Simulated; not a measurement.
EuMg2Bi2:

```
Bi Eu Mg
1.0
     4.77160    0.00000    0.00000
    -2.38580    4.13233    0.00000
     0.00000    0.00000    7.83650
Bi Eu Mg
2 1 2
Direct
  0.33333 0.66667 0.75008
  0.66667 0.33333 0.24992
  0.00000 0.00000 0.00000
  0.33333 0.66667 0.37240
  0.66667 0.33333 0.62760
```

Base run:

| Property | Result |
| --- | --- |
| Program | unnamed code |
| Functional | r2SCAN |
| Potentials or basis | built-in PAW |
| Cutoff | 500 eV |
| Density cutoff | 2000 eV |
| k mesh | 5 × 5 × 3 |
| Occupations | fermi-dirac, width 0.05 eV |
| Spin | collinear spin, ferromagnetic start |
| Starting moments | [0.0, 0.0, 7.0, 0.0, 0.0] μB |
| Hubbard terms | Eu f U = 4 eV |

Its results: band gap on the k mesh 0.79 eV, indirect (least direct gap 0.87 eV); pressure 0.8 GPa; net moment 7.00 μB per cell; site moments Bi -0.02; Eu +6.98; Mg -0.01 μB; largest force 0.020 eV/Å.

Problem. The run is repeated on the same cell with these changes: hubbard terms from Eu f U = 4 eV to Eu f U = 2 eV. What comes out?

Solution. Band gap on the k mesh 0.64 eV, indirect (least direct gap 0.72 eV); pressure 0.7 GPa; net moment 7.00 μB per cell; site moments Bi -0.02; Eu +6.97; Mg -0.01 μB; largest force 0.015 eV/Å.

Caveats: the magnetic or orbital state may not be the lowest; odd divisions of the mesh miss points on the zone boundary, where band edges often lie, so the gap on the mesh can be too wide; spin-orbit coupling is left out, which as a rule narrows the gap of such compounds by several tenths of an eV; the PAW data sets come from PBE, with cores solved anew for the run's functional, which leaves a small shift of forces and pressure; the density of states is complete only up to the lowest level of the last band computed.

A k mesh can miss the band edges.

Not every run made on this cell is shown here.

Timing: of two timed runs behind this (inputs of 5 atoms), the shorter took 41 s of wall time and the longer 50 s, on 2 threads of Arm Neoverse V1 or Arm Neoverse V2. Launch command: `dft run input.yaml --threads 2 --pin off --max-ram 5632MiB --backend cpu --events-out ev --progress --plain --runs-dir out`. The hosts were shared, and the program was a development build.
